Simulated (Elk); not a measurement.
# TiSi (Amm2) in Elk: further runs

Aim: see how the results for TiSi move with the level of theory and the settings. Levels: PBEsol, LDA. Tasks: band structure.

Program: Elk 11.2.3 (patched build). These are calculated values, not measurements. Logs are shortened: lines on timing, memory, paths and dates and some standing lists are left out, and cuts for length are marked.

## (1) Starting point

Symmetry: Amm2, No. 38, orthorhombic system. Conventional cell: a = 3.799 Å, b = 3.613 Å, c = 4.279 Å, α = 90.00°, β = 90.00°, γ = 90.00°. Around Ti (site symmetry mm2) lie 8 Si at 2.62 to 2.90 Å and 4 Ti at 2.80 Å. Si (site symmetry mm2) has 8 Ti at 2.62 to 2.90 Å and 4 Si at 2.80 Å as nearest neighbours.

The cell comes from a database or a generator and needn't be the stable form of this composition.

## (2) Band structure, PBEsol

File elk.in:

```
tasks
  0
  21

xctype
  22

rgkmax
  8.0

gmaxvr
  14.0

lmaxapw
  10

lmaxo
  10

nrmtscf
  1.5

nempty
  8

epspot
  1e-06

epsengy
  1e-05

maxscl
  120

stype
  3

swidth
  0.001837466

tforce
  .true.

plot1d
  12 80
  0.0 0.0 0.0
  0.0 0.428276372 -0.428276372
  0.0 0.0 -0.5
  -0.5 0.0 -0.5
  -0.5 0.428276372 -0.428276372
  -0.5 0.0 0.0
  0.0 0.0 0.0
  0.0 -0.5 -0.5
  0.0 -0.428276372 -0.571723628
  -0.5 -0.428276372 -0.571723628
  -0.5 -0.5 -0.5
  0.0 -0.5 -0.5

sppath
  './'

avec
  7.17897317142 0.00000000000 0.00000000000
  0.00000000000 3.41416252018 4.04303313884
  0.00000000000 -3.41416252018 4.04303313884

atoms
  2
  'Ti.in'
  1
  0.0000000000 0.0448360000 0.0448360000   0.000 0.000 0.000
  'Si.in'
  1
  0.5000000000 0.5566640000 0.5566640000   0.000 0.000 0.000

ngridk
  7 10 10
```

File Ti.in:

```
 'Ti'                                       : spsymb
 'titanium'                                 : spname
  -22.0000                                  : spzn
   87256.20317                              : spmass
  0.426401E-06    2.4000    49.1981    500    : rminsp, rmt, rmaxsp, nrmt
   9                                        : nstsp
   1   0   1   2.00000  T                   : nsp, lsp, ksp, occsp, spcore
   2   0   1   2.00000  T
   2   1   1   2.00000  T
   2   1   2   4.00000  T
   3   0   1   2.00000  F
   3   1   1   2.00000  F
   3   1   2   4.00000  F
   3   2   2   2.00000  F
   4   0   1   2.00000  F
   1                                        : apword
    0.1500   0  F                           : apwe0, apwdm, apwve
   0                                        : nlx
   5                                        : nlorb
   0   2                                    : lorbl, lorbord
    0.1500   0  F                           : lorbe0, lorbdm, lorbve
    0.1500   1  F
   1   2                                    : lorbl, lorbord
    0.1500   0  F                           : lorbe0, lorbdm, lorbve
    0.1500   1  F
   2   2                                    : lorbl, lorbord
    0.1500   0  F                           : lorbe0, lorbdm, lorbve
    0.1500   1  F
   0   2                                    : lorbl, lorbord
    0.1500   0  F                           : lorbe0, lorbdm, lorbve
   -2.2872   0  T
   1   2                                    : lorbl, lorbord
    0.1500   0  F                           : lorbe0, lorbdm, lorbve
   -1.4164   0  T
```

File Si.in:

```
 'Si'                                       : spsymb
 'silicon'                                  : spname
  -14.0000                                  : spzn
   51196.73458                              : spmass
  0.534522E-06    2.2000    46.0261    400    : rminsp, rmt, rmaxsp, nrmt
   7                                        : nstsp
   1   0   1   2.00000  T                   : nsp, lsp, ksp, occsp, spcore
   2   0   1   2.00000  T
   2   1   1   2.00000  T
   2   1   2   4.00000  T
   3   0   1   2.00000  F
   3   1   1   1.00000  F
   3   1   2   1.00000  F
   1                                        : apword
    0.1500   0  F                           : apwe0, apwdm, apwve
   0                                        : nlx
  3    : nlorb
   0   2                                    : lorbl, lorbord
    0.1500   0  F                           : lorbe0, lorbdm, lorbve
    0.1500   1  F
   1   2                                    : lorbl, lorbord
    0.1500   0  F                           : lorbe0, lorbdm, lorbve
    0.1500   1  F
   2   2
    0.3000   0  F
    0.3000   1  F
```

Potentials or basis: APW+lo.

Started as:

```sh
$ OMP_NUM_THREADS=2 elk
```

INFO.OUT:

```text
┌─────────────────────────┐
│ Elk code version 11.2.3 │
└─────────────────────────┘

All units are atomic (Hartree, Bohr, etc.)

┌─────────────────────────────────────────────────┐
│ Ground-state run starting from atomic densities │
└─────────────────────────────────────────────────┘

Lattice vectors :
   7.178973171       0.000000000       0.000000000
   0.000000000       3.414162520       4.043033139
   0.000000000      -3.414162520       4.043033139

Reciprocal lattice vectors :
  0.8752206140       0.000000000      -0.000000000
  -0.000000000      0.9201649409      0.7770385613
   0.000000000     -0.9201649409      0.7770385613

Unit cell volume      :    198.1909491
Brillouin zone volume :    1.251571853

Muffin-tin inner radius fraction :   0.1000000000E-01

Nuclei treated as point charges

Species : 1 (Ti)
 parameters loaded from : Ti.in
 name : titanium
 nuclear charge    :   -22.00000000
 electronic charge :    22.00000000
 atomic mass :    87256.20317
 muffin-tin radius :    2.400000000
 number of radial points in muffin-tin :    749
 inner part over the whole radius :   0.9996288053E-02
 number on inner part of muffin-tin    :    533
 approximate nuclear radius :   0.6805665174E-04
 number of mesh points to nuclear radius :    258
 atomic positions (lattice), magnetic fields (Cartesian) :
  1 :   0.00000000  0.00000000  0.00000000    0.00000000  0.00000000  0.00000000

Species : 2 (Si)
 parameters loaded from : Si.in
 name : silicon
 nuclear charge    :   -14.00000000
 electronic charge :    14.00000000
 atomic mass :    51196.73458
 muffin-tin radius :    2.200000000
 number of radial points in muffin-tin :    597
 inner part over the whole radius :   0.9879555345E-02
 number on inner part of muffin-tin    :    421
 approximate nuclear radius :   0.5963282101E-04
 number of mesh points to nuclear radius :    196
 atomic positions (lattice), magnetic fields (Cartesian) :
  1 :   0.50000000  0.51182800  0.51182800    0.00000000  0.00000000  0.00000000

Total number of atoms per unit cell :    2
Total muffin-tin volume :    102.5080739
 ratio of muffin-tin to unit cell volume :   0.5172187445

Spin treatment :
 spin-unpolarised

Number of Bravais lattice symmetries :    8
Number of crystal symmetries         :    4
Crystal has no inversion symmetry
Complex Hermitian eigensolver will be used

k-point grid :      7    10    10
k-point offset :    0.000000000       0.000000000       0.000000000
k-point set is reduced with full crystal symmetry group
Total number of k-points :      220

Muffin-tin radius times maximum |G+k| :    8.000000000
 using average radius
Maximum |G+k| for APW functions       :    3.478260870
Maximum (1/2)|G+k|²                   :    6.049149338
Maximum |G| for potential and density :    14.00000000
Constant for pseudocharge density :    8
 order of it for each species :   15  15
 order of it for pair densities of each species (exact exchange by exxq0 0: 19) :   14  12
Radial integration step length :    1

G-vector grid sizes :     32    24    24
Number of G-vectors :     9199

Maximum angular momentum used for
 APW functions            :   10
 outer part of muffin-tin :   10
 inner part of muffin-tin :    2

Total nuclear charge    :   -36.00000000
Total core charge       :    20.00000000
Total valence charge    :    16.00000000
Total excess charge     :    0.000000000
Total electronic charge :    36.00000000

Effective Wigner radius, rₛ :    1.095378559

Number of empty states         :     16
Total number of valence states :     25
Total number of core states    :     20

Third-order local-orbitals added for an l without core states : T
Total number of local-orbitals :     32

Exchange-correlation functional :     22     0     0
 PBEsol, Phys. Rev. Lett. 100, 136406 (2008)
 gradient requirement :    1
 generalised gradient approximation (GGA)

Smearing type :    3
[... 16 lines left out ...]

Energies :
 Fermi                       :     0.25866759508147
 sum of occupied eigenvalues :     -655.00447257378
 electron kinetic            :      1149.4780542654
 core electron kinetic       :      1076.8047596102
 Coulomb                     :     -2230.7446167804
 Coulomb potential           :     -1723.5349299270
 nuclear-nuclear             :     -207.16529978788
 electron-nuclear            :     -2329.7448565171
 Madelung                    :     -1368.9771518169
 xc potential                :     -80.947596912189
 exchange                    :     -59.766575159210
 correlation                 :     -1.7494350852809
 electron entropic           :    -0.29074048420218E-03
 total energy                :     -1142.7828635000

Density of states at Fermi energy :    25.77561037
 (states/Hartree/unit cell)

Estimated indirect band gap :   0.1308674576E-02
 from k-point 85 to k-point 170
Estimated direct band gap   :   0.1139987003E-01
 at k-point 137

Charges :
 core                        :    20.00000000
 valence                     :    16.00000000
 interstitial                :    3.333911641
 muffin-tins (core leakage)
  species : 1 (Ti)
   atom 1                    :    20.41229089     ( -0.7573214269E-06)
  species : 2 (Si)
   atom 1                    :    12.25379747     (  0.1441535085E-02)
 total in muffin-tins        :    32.66608836
 total calculated charge     :    35.99856055
 total charge                :    36.00000000
 error                       :   0.1439453672E-02

┌─────────────────┐
│ Loop number : 2 │
└─────────────────┘

Energies :
 Fermi                       :     0.25931558259274
 sum of occupied eigenvalues :     -654.99638776721
 electron kinetic            :      1149.2870136657
 core electron kinetic       :      1076.6948569797
 Coulomb                     :     -2230.7730161772
 Coulomb potential           :     -1723.5210776265
 nuclear-nuclear             :     -207.16529978788
 electron-nuclear            :     -2329.8163950122
 Madelung                    :     -1369.0124773639
 xc potential                :     -80.762323806406
 exchange                    :     -59.769318807800
 correlation                 :     -1.7494531600284
 electron entropic           :    -0.29143038073034E-03
 total energy                :     -1143.0050659097

Density of states at Fermi energy :    25.84160704
 (states/Hartree/unit cell)

Estimated indirect band gap :   0.1304709543E-02
 from k-point 85 to k-point 170
Estimated direct band gap   :   0.1131251342E-01
 at k-point 181

Charges :
 core                        :    20.00000000
 valence                     :    16.00000000
 interstitial                :    3.331840323
 muffin-tins (core leakage)
  species : 1 (Ti)
   atom 1                    :    20.41561890     ( -0.7573220913E-06)
  species : 2 (Si)
   atom 1                    :    12.25254078     (  0.1440617421E-02)
 total in muffin-tins        :    32.66815968
 total calculated charge     :    35.99856146
 total charge                :    36.00000000
 error                       :   0.1438536822E-02

RMS change in Kohn-Sham potential (target) :   0.3299927356     (  0.1000000000E-05)
Absolute change in total energy (target)   :   0.2222024097     (  0.1000000000E-04)

[... 11 loops left out; their totals and residuals stand in TOTENERGY.OUT and RMSDVS.OUT ...]

┌──────────────────┐
│ Loop number : 14 │
└──────────────────┘

Energies :
 Fermi                       :     0.35189655769749
 sum of occupied eigenvalues :     -652.49056443976
 electron kinetic            :      1151.0762719391
 core electron kinetic       :      1076.8541778874
 Coulomb                     :     -2231.8722574778
 Coulomb potential           :     -1723.0215380942
 nuclear-nuclear             :     -207.16529978788
 electron-nuclear            :     -2332.5524176217
 Madelung                    :     -1370.3614884307
 xc potential                :     -80.545298284685
 exchange                    :     -59.880954768063
 correlation                 :     -1.7496145768309
 electron entropic           :    -0.32006049517392E-03
 total energy                :     -1142.4268749440

Density of states at Fermi energy :    28.17625286
 (states/Hartree/unit cell)

Estimated indirect band gap :   0.4036755991E-03
 from k-point 85 to k-point 95
Estimated direct band gap   :   0.1378277376E-01
 at k-point 95

Charges :
 core                        :    20.00000000
 valence                     :    16.00000000
 interstitial                :    3.241811429
 muffin-tins (core leakage)
  species : 1 (Ti)
   atom 1                    :    20.50416671     ( -0.7573408496E-06)
  species : 2 (Si)
   atom 1                    :    12.25402187     (  0.1358008316E-02)
 total in muffin-tins        :    32.75818857
 total calculated charge     :    35.99864400
 total charge                :    36.00000000
 error                       :   0.1355995937E-02

RMS change in Kohn-Sham potential (target) :   0.1057053117E-06 (  0.1000000000E-05)
Absolute change in total energy (target)   :   0.8149850373E-05 (  0.1000000000E-04)

Convergence targets achieved

┌──────────────────┐
│ Loop number : 15 │
└──────────────────┘

Energies :
 Fermi                       :     0.35189651979119
 sum of occupied eigenvalues :     -652.49056576743
 electron kinetic            :      1151.0762703461
 core electron kinetic       :      1076.8541767974
 Coulomb                     :     -2231.8722569435
 Coulomb potential           :     -1723.0215377506
 nuclear-nuclear             :     -207.16529978788
 electron-nuclear            :     -2332.5524170200
 Madelung                    :     -1370.3614880681
 xc potential                :     -80.545298362904
 exchange                    :     -59.880954754961
 correlation                 :     -1.7496145753941
 electron entropic           :    -0.32006053275461E-03
 total energy                :     -1142.4268759882

Density of states at Fermi energy :    28.17625655
 (states/Hartree/unit cell)

Estimated indirect band gap :   0.4036745919E-03
 from k-point 189 to k-point 95
Estimated direct band gap   :   0.1378277389E-01
 at k-point 95

Charges :
 core                        :    20.00000000
 valence                     :    16.00000000
 interstitial                :    3.241811412
 muffin-tins (core leakage)
  species : 1 (Ti)
   atom 1                    :    20.50416671     ( -0.7573408212E-06)
  species : 2 (Si)
   atom 1                    :    12.25402188     (  0.1358008338E-02)
 total in muffin-tins        :    32.75818859
 total calculated charge     :    35.99864400
 total charge                :    36.00000000
 error                       :   0.1355995959E-02

┌──────────────────────────────┐
│ Self-consistent loop stopped │
└──────────────────────────────┘

Warning : core states of species 2 leak from the muffin-tin :   0.1358008338E-02

Wrote STATE.OUT

Warning : forces can be off the total's slope at a low rgkmax or by a GGA

Forces :
 species :    1 (Ti)
  atom :    1
   Hellmann-Feynman          :     0.00000000   -0.00000000    0.00531592
   IBS                       :     0.00000000    0.00000000   -0.00448965
   total force               :     0.00000000   -0.00000000    0.00082627
   total magnitude           :     0.00082627
 species :    2 (Si)
  atom :    1
   Hellmann-Feynman          :     0.00000000   -0.00000000    0.00992279
   IBS                       :     0.00000000    0.00000000   -0.01074906
   total force               :     0.00000000    0.00000000   -0.00082627
   total magnitude           :     0.00082627
```

Wall time 67 s (2 threads of Arm Neoverse V2, shared host); peak memory 0.12 GiB.

What came out:

* Free energy: -31087.0190 eV
* Largest force: 0.042 eV/Å
* Band gap along the path: none (metal or under the smearing width)
* Density of states at the Fermi level: 1.04 states/eV per cell

Forces on the atoms (eV/Å):
```
Ti   0.000  0.000  0.042
Si   0.000  0.000 -0.042
```

Levels at the corners of the path, in eV from the Fermi level:
```
point  band 4  band 5  band 6  band 7  band 8  band 9  band 10  band 11  band 12  band 13
    Γ  -32.40  -11.61   -2.34   -1.55   -1.02    1.68     2.39     2.86     5.21     6.06
    X  -32.80   -5.85   -3.61   -2.83   -0.74   -0.63    -0.02     3.49     3.83     4.02
    S  -32.42   -7.53   -6.23   -2.77   -0.82    1.75     2.34     4.29     4.89     5.35
    R  -32.42   -7.81   -4.68   -2.54   -1.67    1.45     1.83     1.91     3.38     5.86
    A  -32.83   -4.76   -4.59   -3.59   -1.88    1.90     2.12     2.65     4.18     4.38
    Z  -32.40  -10.24   -6.41   -0.72    0.61    0.65     1.76     2.95     7.11     8.02
    Γ  -32.40  -11.61   -2.34   -1.55   -1.02    1.68     2.39     2.86     5.21     6.06
    Y  -32.80   -5.79   -3.76   -1.31   -1.25   -0.81    -0.22     2.97     3.23     4.19
   X1  -32.80   -5.85   -3.61   -2.83   -0.74   -0.63    -0.02     3.49     3.83     4.02
   A1  -32.83   -4.76   -4.59   -3.59   -1.88    1.90     2.12     2.65     4.18     4.38
    T  -32.83   -4.82   -3.75   -3.21   -3.15    2.16     2.51     2.82     4.13     4.20
    Y  -32.80   -5.79   -3.76   -1.31   -1.25   -0.81    -0.22     2.97     3.23     4.19
```

Caveat: forces at this basis size can be off by some per cent; some core charge leaks from the spheres.

## (3) Band structure, LDA

elk.in: that of step 2 with these lines changed.

```diff
@@ -5,3 +5,3 @@
 xctype
-  22
+  3
```

Ti.in is that of step 2.

Si.in is that of step 2.

Potentials or basis: APW+lo.

Started as:

```sh
$ OMP_NUM_THREADS=2 elk
```

INFO.OUT:

```text
┌─────────────────────────┐
│ Elk code version 11.2.3 │
└─────────────────────────┘

All units are atomic (Hartree, Bohr, etc.)

┌─────────────────────────────────────────────────┐
│ Ground-state run starting from atomic densities │
└─────────────────────────────────────────────────┘

Lattice vectors :
   7.178973171       0.000000000       0.000000000
   0.000000000       3.414162520       4.043033139
   0.000000000      -3.414162520       4.043033139

Reciprocal lattice vectors :
  0.8752206140       0.000000000      -0.000000000
  -0.000000000      0.9201649409      0.7770385613
   0.000000000     -0.9201649409      0.7770385613

Unit cell volume      :    198.1909491
Brillouin zone volume :    1.251571853

Muffin-tin inner radius fraction :   0.1000000000E-01

Nuclei treated as point charges

Species : 1 (Ti)
 parameters loaded from : Ti.in
[... 242 lines left out ...]
 Coulomb                     :     -2229.9312851328
 Coulomb potential           :     -1721.1206954300
 nuclear-nuclear             :     -207.16529978788
 electron-nuclear            :     -2330.5736899841
 Madelung                    :     -1369.3709374178
 xc potential                :     -79.687673321383
 exchange                    :     -57.376443275939
 correlation                 :     -2.8830576608577
 electron entropic           :    -0.33263368124200E-03
 total energy                :     -1141.0928012765
[... 9 lines left out ...]
Charges :
 core                        :    20.00000000
 valence                     :    16.00000000
 interstitial                :    3.207143649
 muffin-tins (core leakage)
  species : 1 (Ti)
   atom 1                    :    20.52326447     ( -0.7573352487E-06)
  species : 2 (Si)
   atom 1                    :    12.26959188     (  0.1377219996E-02)
 total in muffin-tins        :    32.79285635
 total calculated charge     :    35.99862483
 total charge                :    36.00000000
 error                       :   0.1375172508E-02

┌──────────────────────────────┐
│ Self-consistent loop stopped │
└──────────────────────────────┘

Warning : core states of species 2 leak from the muffin-tin :   0.1377219996E-02

Wrote STATE.OUT

Forces :
 species :    1 (Ti)
  atom :    1
   Hellmann-Feynman          :     0.00000000   -0.00000000    0.00481440
   IBS                       :     0.00000000    0.00000000   -0.00416220
   total force               :     0.00000000   -0.00000000    0.00065220
   total magnitude           :     0.00065220
 species :    2 (Si)
  atom :    1
   Hellmann-Feynman          :     0.00000000   -0.00000000    0.00966040
   IBS                       :     0.00000000    0.00000000   -0.01031260
   total force               :     0.00000000    0.00000000   -0.00065220
   total magnitude           :     0.00065220
```

Run time: 76 s. Hardware: 2 threads of Arm Neoverse V2, shared host; peak memory 0.12 GiB.

What came out:

```
Free energy                          : -31050.7170 eV
Largest force                        : 0.034 eV/Å
Band gap along the path              : none (metal or under the smearing width)
Density of states at the Fermi level : 1.08 states/eV per cell
```

Forces on the atoms (eV/Å):
```
Ti   0.000  0.000  0.034
Si   0.000  0.000 -0.034
```

Levels at the corners of the path, in eV from the Fermi level:
```csv
point,band 5,band 6,band 7,band 8,band 9,band 10,band 11,band 12
Γ,-11.55,-2.31,-1.49,-1.02,1.65,2.35,2.81,5.17
X,-5.84,-3.55,-2.78,-0.74,-0.64,-0.02,3.43,3.81
S,-7.50,-6.17,-2.76,-0.83,1.70,2.30,4.27,4.96
R,-7.80,-4.61,-2.47,-1.65,1.43,1.80,1.86,3.33
A,-4.76,-4.56,-3.56,-1.88,1.96,2.08,2.69,4.13
Z,-10.19,-6.33,-0.72,0.58,0.62,1.73,2.89,7.18
Γ,-11.55,-2.31,-1.49,-1.02,1.65,2.35,2.81,5.17
Y,-5.79,-3.69,-1.27,-1.22,-0.82,-0.23,2.89,3.22
X1,-5.84,-3.55,-2.78,-0.74,-0.64,-0.02,3.43,3.81
A1,-4.76,-4.56,-3.56,-1.88,1.96,2.08,2.69,4.13
T,-4.78,-3.73,-3.19,-3.19,2.13,2.59,2.91,4.09
Y,-5.79,-3.69,-1.27,-1.22,-0.82,-0.23,2.89,3.22
```

Caveat: some core charge leaks from the spheres.
